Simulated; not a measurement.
FeSb:

```
Sb Fe
1.0
     4.06000    0.00000    0.00000
    -2.03000    3.51606    0.00000
     0.00000    0.00000    5.13000
Sb Fe
2 2
Direct
  0.66667 0.33333 0.75000
  0.33333 0.66667 0.25000
  0.00000 0.00000 0.50000
  0.00000 0.00000 0.00000
```

Program: an electronic-structure code. Alike in all runs: task band structure; potentials or basis built-in PAW; cell as given; cutoff (eV) 420; smearing fermi-dirac 0.05 eV.

Order these runs on this cell by their pressure, lowest first.
A. level PBEsol; spin non-collinear, ferromagnetic start, SOC; k mesh 6 × 6 × 4; points for each segment of the path 14; mesh quality not flagged
B. level HSEsol; spin collinear, ferromagnetic start; k mesh 4 × 4 × 3; points for each segment of the path 4; mesh quality coarse
C. level HSE03; spin collinear, ferromagnetic start; k mesh 4 × 4 × 3; points for each segment of the path 4; mesh quality coarse
D. level RPBE; spin collinear, ferromagnetic start; k mesh 8 × 8 × 5; points for each segment of the path 14; mesh quality not flagged

A (-8.9 GPa), D (-0.8 GPa), B (6.9 GPa), C (11.2 GPa).

Caveats: some runs use coarse meshes; the PAW data sets come from PBE, with cores solved anew for the run's functional, which leaves a small shift of forces and pressure; the thresholds are loose for stress (some runs); the magnetic or orbital state may not be the lowest (some runs).

Wall time of the runs with 4 atoms in the input: RPBE band structure, 13 s; PBEsol band structure with spin-orbit coupling, 77 s; HSEsol band structure, 4.6 min; HSE03 band structure, 4.6 min. They ran on 2 threads of Intel Xeon 6975P-C (Granite Rapids) or Intel Xeon Platinum 8488C (Sapphire Rapids). Each time covers all that its run computed. The hosts were shared, so the times are rough. The program was a development build.
